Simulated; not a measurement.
input.yaml

```yaml
crystal:
  lattice:
    - [0.0, 2.1890312003, 2.1890312003]
    - [2.1890312003, 0.0, 2.1890312003]
    - [2.1890312003, 2.1890312003, 0.0]
  atoms:
    - { symbol: Ti, position: [0.0, 0.0, 0.0] }
    - { symbol: H, position: [0.25, 0.25, 0.25] }
    - { symbol: H, position: [0.75, 0.75, 0.75] }
basis:
  ecutwfc: 420
kpoints:
  mp_grid: { grid: [16, 16, 16] }
hamiltonian:
  xc: pbe
scf:
  occupations: { method: gaussian, width: 0.1 }
output:
  forces: true
  stress: true
  eigenvalues: true
```

Run as
```bash
dft run input.yaml --threads 1 --pin off --max-ram 2560MiB --backend cpu --events-out ev --progress --plain --runs-dir out
```

Method: DFT PBE, scalar-relativistic, plane waves, PAW.

Abridged output (final results; tables in files aren't shown):

```
SCF 1 converged in 6 iterations: F = -2532.884211 eV  dr2 = 1.27e-10
SCF converged after 6 iterations
Free energy (F): -2532.884211 eV
Harris-Foulkes:  -2532.884211 eV  (|F-HF|=1.55e-11)
Internal energy: -2532.874330 eV  (E = F + TS)
E sigma→0 (E₀):  -2532.879270 eV
Entropy (-TS):   -0.009880 eV (-3.293 meV/atom)
Fermi energy:    12.442514 eV
--- Per-component energies (eV) ---
  E_band       = -167.637135
  E_kinetic    = 303.746791
  E_local      = -864.591343  (includes V_loc(G=0)·N_el)
  E_nonlocal   = 10.441179
  E_hartree    = 351.603567
  E_xc         = -117.649502
  E_vxc        = -148.239242  (∫ρ·V_xc dr)
  E_paw        = -1048.708989  (= ΣΔE_a)
  E_vpaw       = -172.199217  (= ΣTr[D̂ρ^β])
  E_aug_tail   = -0.002579  (compensation charges beyond the density's cutoff)
  E_ewald      = -1167.713455
  E_smearing   = -0.009880  (= −TS)
--- Forces (eV/Å), atoms counted from 1 ---
  atom   1  Ti     0.00000000     0.00000000     0.00000000
  atom   2  H      0.00000000     0.00000000     0.00000000
  atom   3  H      0.00000000     0.00000000     0.00000000
--- Stress (GPa, compression-positive) ---
        4.543248       0.000000       0.000000
        0.000000       4.543248       0.000000
        0.000000       0.000000       4.543248
  P = ⅓ Tr σ = 4.5432 GPa (45.432 kbar)
--- Band table (eV; the first three rows and the last of 145) ---
  k-point 0: bands = ["-44.7330", "-20.7968", "-20.7968", "-20.7968", "1.7408", "12.1694", "12.1694", "12.1694", "12.9613", "14.0084", "14.0084"]
  k-point 1: bands = ["-44.7304", "-20.8143", "-20.7989", "-20.7989", "1.8409", "11.3260", "12.2112", "12.2112", "13.8757", "13.9816", "13.9816"]
  k-point 2: bands = ["-44.7233", "-20.8640", "-20.8049", "-20.8049", "2.1330", "10.2901", "12.3199", "12.3199", "13.9232", "13.9232", "15.1033"]
  k-point 144: bands = ["-44.6450", "-21.0883", "-21.0883", "-20.9479", "6.7120", "6.7120", "10.2903", "13.4574", "14.9729", "16.5674", "16.5674"]
```

The run converged.

The run took 2.2 s on 1 thread of Arm Neoverse V1, on a shared host, peak memory 0.31 GiB.